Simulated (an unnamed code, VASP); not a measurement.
## Two plane-wave programs on HfN

```
Hf N
1.0
     0.00000    2.45482    2.45482
     2.45482    0.00000    2.45482
     2.45482    2.45482    0.00000
Hf N
1 1
Cartesian
  0.0000 0.0000 0.0000
  3.6822 3.6822 3.6822
```

The cell comes from a database or a generator and needn't be the stable form of this composition.

Alike in both runs: task relaxation of cell and atoms; functional PBEsol; dispersion D3(BJ); k mesh 11 × 11 × 11; no spin polarisation.

|  | VASP | unnamed code |
| --- | --- | --- |
| version | VASP 6.6.1 | unnamed code |
| potentials or method | VASP PAW PBE potentials, release 64 (Hf_pv, N) | plane waves, PAW |
| plane-wave cutoff (eV) | 600 | 476 |
| occupations | methfessel-paxton of order 1, width 0.1 eV | cold |
| valence electrons in the cell | 15 | 31 |

|  | VASP | unnamed code | unnamed code less VASP |
| --- | --- | --- | --- |
| relaxed volume (Å³/atom) | 14.11 | 14.17 | +0.059 |
| relaxed cell length with the largest relative difference (Å) | 3.417 | 3.422 | +0.0047 |
| energy change over the relaxation (meV/atom) | -21 | -17 | +3.8 |

The two sets of potentials don't hold the same shells in valence.

Caveats: the PAW data sets were made with another functional, which shifts forces and pressure a little (VASP); pairwise dispersion overbinds metals, which lowers pressure and volume. Spin-orbit coupling is left out, which matters for the levels of Hf.
